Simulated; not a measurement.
# Pt: equation of state with rPW86-PBE+rVV10

The system is Pt.

```xyz
1
Lattice="0.0000 1.9609 1.9609 1.9609 0.0000 1.9609 1.9609 1.9609 0.0000" Properties=species:S:1:pos:R:3 pbc="T T T"
Pt    0.0000    0.0000    0.0000
```

```
Program             : unnamed code
Task                : equation of state
Functional          : rPW86-PBE
Dispersion          : rVV10
Potentials or basis : built-in PAW
Cutoff              : 420 eV
Density cutoff      : 2100 eV
k mesh              : 12 × 12 × 12
Occupations         : fermi-dirac, width 0.05 eV
Spin                : no spin polarisation
```

The equilibrium volume is 16.15 Å³/atom (rough: see the caveat) and the bulk modulus is 232 GPa (rough).

Energy against volume, from the lowest point:
| volume (Å³/atom) | energy (meV/atom) |
| --- | --- |
| 14.175 | 228.58 |
| 14.477 | 156.71 |
| 14.778 | 100.46 |
| 15.080 | 58.11 |
| 15.381 | 28.16 |
| 15.683 | 9.18 |
| 15.985 | 0.00 |

All runs of the series together: 5.4 s on 2 threads of Arm Neoverse V2 (shared host).

Caveat: the potentials were made for another functional, which shifts forces and pressure; the minimum lies near or beyond the end of the volumes run. Spin-orbit coupling is left out, which matters for the levels of Pt.
